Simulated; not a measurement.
**Ni: the effect of functional**

Crystal: Ni.

```
Ni
1.0
     0.00000    1.72591    1.72591
     1.72591    0.00000    1.72591
     1.72591    1.72591    0.00000
Ni
1
Direct
  0.00000 0.00000 0.00000
```

The cell isn't the ideal one: volume scaled by 0.98.

Alike in all runs:

| Item | Value |
| --- | --- |
| Program | unnamed code |
| Task | single point |
| Potentials or basis | all-electron LAPW, scalar-relativistic |
| Cutoff | 325 eV (chosen from the basis error) |
| Basis error allowed | 0.001 eV/atom |
| k mesh | 13 × 13 × 13 |
| Occupations | fermi-dirac, width 0.05 eV |
| Spin | collinear spin, ferromagnetic start |
| Starting moments | [1.0] μB |

Q: One run gave: pressure 4.7 GPa; moment 0.69 μB. Which functional did it use?
A. r2SCAN
B. PBEsol
C. LDA

A: A.

```csv
functional,pressure (GPa),moment (μB)
LDA,-5.9,0.62
PBEsol,2.3,0.63
r2SCAN,4.7,0.69
```

Wall time of the runs: PBEsol single point, 6.8 s; LDA single point, 7.1 s; r2SCAN single point, 15 s. They ran on 2 threads of Intel Xeon Platinum 8488C (Sapphire Rapids). Each time covers all that its run computed. The hosts were shared with other jobs. The program was a development build.
